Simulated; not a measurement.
Structure relaxation of Ta2Be

The calculation used an electronic-structure code, DFT PBE, scalar-relativistic, plane waves, PAW.

The start is a database structure of Ta2Be, space group I4/mcm (No. 140).

The final relaxation ran on this input, with the default PAW datasets:

```yaml
crystal:
  lattice:
    - [-3.0094492606, 3.0094492606, 2.4511559022]
    - [3.0094492606, -3.0094492606, 2.4511559022]
    - [3.0094492606, 3.0094492606, -2.4511559022]
  atoms:
    - { symbol: Ta, position: [0.33979972, 0.16020028, 0.5] }
    - { symbol: Ta, position: [0.16020028, 0.66020028, 0.82040057] }
    - { symbol: Ta, position: [0.83979972, 0.33979972, 0.17959943] }
    - { symbol: Ta, position: [0.66020028, 0.83979972, 0.5] }
    - { symbol: Be, position: [0.75, 0.75, 0.0] }
    - { symbol: Be, position: [0.25, 0.25, 0.0] }
basis:
  ecutwfc: 420
kpoints:
  mp_grid: { grid: [10, 10, 10] }
hamiltonian:
  xc: pbe
scf:
  occupations: { method: gaussian, width: 0.1 }
output:
  forces: true
  stress: true
  eigenvalues: true
relax:
  adjacent_minimum: "off"
  f_tol: 0.01
  max_steps: 80
  cell: { stress_tol: 0.05 }
```

Launched as:

```bash
dft run input.yaml --threads 1 --pin off --max-ram 2560MiB --backend cpu --events-out ev --progress --plain --runs-dir out
```

The run took 80 s on 1 thread of Arm Neoverse V2, on a shared host, peak memory 0.52 GiB.

End of the output:

```
SCF converged after 3 iterations
Free energy (F): -39915.532843 eV
Harris-Foulkes:  -39915.532843 eV  (|F-HF|=7.28e-12)
Internal energy: -39915.511746 eV  (E = F + TS)
E sigma→0 (E₀):  -39915.522295 eV
Entropy (-TS):   -0.021097 eV (-3.516 meV/atom)
Fermi energy:    16.077664 eV
--- Per-component energies (eV) ---
  E_band       = -499.497309
  E_kinetic    = 1501.201361
  E_local      = -2579.971941  (includes V_loc(G=0)·N_el)
  E_nonlocal   = 65.792348
  E_hartree    = 912.059005
  E_xc         = -912.701814
  E_vxc        = -856.753588  (∫ρ·V_xc dr)
  E_paw        = -33704.919901  (= ΣΔE_a)
  E_vpaw       = -453.883706  (= ΣTr[D̂ρ^β])
  E_aug_tail   = 0.000518  (compensation charges beyond the density's cutoff)
  E_ewald      = -5196.971322
  E_smearing   = -0.021097  (= −TS)
  E_closure    =  0.000000  (closes the sum)
  Σ components = -39915.532843   (vs F -39915.532843, Δ=0.00e0)
--- Forces (eV/Å), atoms counted from 1 ---
  atom   1  Ta    -0.00000352     0.00000352     0.00000000
  atom   2  Ta    -0.00000352    -0.00000352     0.00000000
  atom   3  Ta     0.00000352     0.00000352     0.00000000
  atom   4  Ta     0.00000352    -0.00000352     0.00000000
  atom   5  Be     0.00000000     0.00000000     0.00000000
  atom   6  Be     0.00000000     0.00000000     0.00000000
  max |Σ_I F_I| component: 1.39e-17 eV/Å
--- Stress (GPa, compression-positive) ---
        0.002136       0.000000       0.000000
        0.000000       0.002136       0.000000
        0.000000       0.000000       0.000118
  P = ⅓ Tr σ = 0.0015 GPa (0.015 kbar)
--- Relaxed structure (4 steps of the walk, 3 accepted, 1 SCFs on fresh bases) ---
  F+E_penalty+E_count = -39915.53284308 eV   max|allowed force component| = 3.523e-6 eV/Å   (the final SCF, on the basis selected at the relaxed cell)
  cell:  # Å, volume = 89.3688 Å³
    - [-3.016169, 3.016169, 2.455923]
    - [3.016169, -3.016169, 2.455923]
    - [3.016169, 3.016169, -2.455923]
  atoms:
    - { symbol: Ta, position: [0.339168, 0.160832, 0.5] }
    - { symbol: Ta, position: [0.160832, 0.660832, 0.821664] }
    - { symbol: Ta, position: [0.839168, 0.339168, 0.178336] }
    - { symbol: Ta, position: [0.660832, 0.839168, 0.5] }
    - { symbol: Be, position: [0.750000, 0.750000, 0.000000] }
    - { symbol: Be, position: [0.25, 0.25, 0.000000] }
```

Total energies depend on the potentials used, so only differences within one code and one set of settings carry meaning.

The result has space group I4/mcm (No. 140). Ta is coordinated by 4 Be at 2.58 Å, 3 Ta at 2.74–2.89 Å and 8 Ta at 3.13–3.20 Å; around Be lie 2 Be at 2.46 Å and 8 Ta at 2.58 Å.

Against the elements it lies at -0.17 eV/atom. Energies over the elements count from the elements' standard structures at the same level, with no empirical corrections.

The k mesh leaves about 4 meV/atom of noise in metals. Spin–orbit coupling is left out.

Symmetry constrained the relaxation, so the result can be a saddle point.